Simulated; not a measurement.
**Donors, acceptors and traps in AlN (P6_3mc)**

Plane-wave DFT, PBE, scalar-relativistic PAW potentials, cutoff 420 eV, no spin-orbit coupling; collinear spin where a cell may carry moments. Host AlN (P6_3mc), Kohn–Sham gap 4.03 eV. Supercells of the given numbers of host atoms, atoms relaxed at the host's cell, one site and start each; cells this small leave errors of tenths of an eV. Charged cells carry image-charge and alignment terms; levels count from the valence band top.

```tsv
defect	host atoms	levels between neighbouring charges (eV)
Fe on an Al site (b)	36	(+1/0) 0.49, (0/-1) 2.72
Mg on an Al site (b)	36	(+1/0) under the valence top, (0/-1) 0.28
Tl on an Al site (b)	36	(+1/0) under the valence top, (0/-1) 3.73
Al interstitial, started among 3 N, 3 Al	48	(+3/+2) 2.85, (+2/+1) 2.63, (+1/0) over the conduction bottom
B on an Al site (b)	48	(+1/0) under the valence top, (0/-1) over the conduction bottom
In on an Al site (b)	48	(+1/0) under the valence top, (0/-1) over the conduction bottom
```

Task: Which charge does each defect take with the Fermi level 0.1 eV inside either band edge, and what does it do to the carriers?

Result: A charge q is lowest where E(q) + qE_F is least, so a level marks the Fermi energy at which two charges cost the same; where a level to a lower charge lies under the one before it, the charge between is skipped.
- Fe on an Al site (b): +1 near the valence top, -1 near the conduction bottom; amphoteric: it gives electrons in p-type and takes them in n-type material.
- Mg on an Al site (b): 0 near the valence top, -1 near the conduction bottom; deep acceptor.
- Tl on an Al site (b): 0 near the valence top, -1 near the conduction bottom; deep acceptor.
- Al interstitial, started among 3 N, 3 Al: +3 near the valence top, +1 near the conduction bottom; multiple donor, with at least one deep level in the gap and its highest level within 0.2 eV of the conduction band or above it (the potential alignment is flagged as doubtful, which leaves tenths of an eV).
- B on an Al site (b): 0 near the valence top, 0 near the conduction bottom; neutral across this gap.
- In on an Al site (b): 0 near the valence top, 0 near the conduction bottom; neutral across this gap.

Only the charges computed compete, so others of either sign may be missing and a defect may be amphoteric. Interstitials started at symmetric sites, while split, bond-centred or paired forms often lie far lower and have other levels. A level outside the gap means that the carrier costs less in a host band than on the defect. Shallow levels can't be resolved in cells this small, and a functional that widens the gap moves the band edges away from deep levels, so a level near an edge here may be deep in the real crystal.

Spin-orbit coupling, left out, matters for the members with heavy elements.

Cost: about 100 core-minutes for the runs cited, on Arm Neoverse V2, Oxide Virtual Turin-like Processor (Zen 5) (shared hosts).